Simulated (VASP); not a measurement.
Write the native input for VASP 6.6.1 that does the following.

- Task: single point
- Functional: PBE
- Potentials or basis: VASP PAW PBE potentials, release 64 (Ti_sv, B)
- Cutoff: 520 eV
- k mesh: 20 × 20 × 20
- Occupations: gaussian, width 0.15 eV
- Spin: no spin polarisation
- Dipole correction: no
- Further INCAR settings: ALGO = Fast; EDIFF = 1e-06; NBANDS = 14

The structure of TiB lies in POSCAR:

```
TiB
1.0
    0.0000000000      2.1010000000      2.0379700000
    2.1010000000      0.0000000000      2.0379700000
    2.1010000000      2.1010000000      0.0000000000
Ti B
1 1
Direct
    0.7500000000      0.7500000000      0.7500000000
    0.0000000000      0.0000000000      0.0000000000
```

The cell isn't the ideal one: strain +0.000 along x and y, -0.030 along z, atoms carried along.

One way to write it, as run:

INCAR

```
PREC = Accurate
ENCUT = 520
EDIFF = 1E-6
ISMEAR = 0
SIGMA = 0.15
LREAL = False
LASPH = True
NELM = 80
ALGO = Fast
ISIF = 2
LWAVE = False
LCHARG = True
GGA = PE
LELF = True
LVHAR = True
NBANDS = 14
```

KPOINTS

```
Automatic mesh
0
Gamma
  20 20 20
```

Potentials or basis: VASP PAW PBE potentials, release 64 (Ti_sv, B).

Launch:

```console
$ cat potpaw_PBE.64/Ti_sv/POTCAR potpaw_PBE.64/B/POTCAR > POTCAR
$ mpirun -np 1 vasp_std > vasp.out
```

Results of the run:

```
Pressure               : 133.2 GPa
Band gap on the k mesh : none (metal or under the smearing width)
```

Caveat: the cell as given lies far from equilibrium; so large a pressure means that the cell lies far from this level's equilibrium, or that cutoff or potentials fall short.

It took 3.3 min on 1 thread of AMD EPYC 9R45 (Zen 5), on a shared host, peak memory 0.25 GiB.
